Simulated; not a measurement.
Bands of NaRhO₂

```xyz
4
Lattice="1.5587 0.8999 5.0917 -1.5587 0.8999 5.0917 0.0000 -1.7998 5.0917" Properties=species:S:1:pos:R:3 pbc="T T T"
Na    0.0000    0.0000    0.0000
Rh    0.0000    0.0000    7.6375
O     0.0000    0.0000   11.6994
O     0.0000    0.0000    3.5756
```

Atom numbers follow the list: Na1, Rh2, O3, O4.

The conventional cell has a = 3.117 Å, b = 3.117 Å, c = 15.275 Å, α = 90.00°, β = 90.00°, γ = 120.00°. Around Na (atom 1) lie 6 O at 2.35 Å. Around Rh (atom 2) lie 6 O at 2.07 Å. Around O (atom 3) lie 3 Rh at 2.07 Å and 3 Na at 2.35 Å.

Structure from Materials Project entry mp-8830 (possibly hypothetical), not relaxed further.

Method: DFT, r2SCAN, all-electron LAPW, scalar-relativistic.

The runs use a Γ-centred 9×9×9 k mesh, Fermi–Dirac smearing of 0.03 eV, basis error target 1 meV/atom, no spin polarisation.

Points in fractions of the reciprocal vectors of this cell: Γ (0, 0, 0), T (0.5, 0.5, 0.5), H2 (0.813, 0.187, 0.5), H0 (0.5, -0.187, 0.187), L (0.5, 0, 0), S0 (0.344, -0.344, 0), S2 (0.656, 0, 0.344), F (0.5, 0, 0.5). The path joins them by straight lines in the order Γ–T–H2–H0–L–Γ–S0–S2–F; legs that retrace an earlier one aren't tabulated. Energies are in eV from the top of the valence band.

**Question.** List the levels at H2 between -8 and 6 eV.

**Answer.** -6.07, -5.98, -5.35, -4.56, -4.34, -3.61, -1.50, -0.41, -0.31, 2.37, 2.49.

**Question.** List the levels at Γ between -8 and 6 eV.

**Answer.** -6.78, -6.22 (×2), -2.61 (×2), -2.58, -1.74 (×2), -0.06, 3.04 (×2), 3.93.

**Question.** List the levels at L between -8 and 6 eV.

**Answer.** -6.82, -5.58, -4.99, -4.95, -3.59, -3.46, -1.38, -0.89, -0.48, 2.31, 3.00.

**Question.** What is the band gap?

**Answer.** 1.81 eV.

Cost: the run behind this (4 atoms in its input) needed 53 s (wall time) on one thread of Intel Xeon Platinum 8488C (Sapphire Rapids). Command: `dft run input.yaml --threads 1 --pin off --max-ram 4096MiB --backend cpu --events-out ev --progress --plain --runs-dir out`. The host was shared, so the time is rough. The program was a development build.
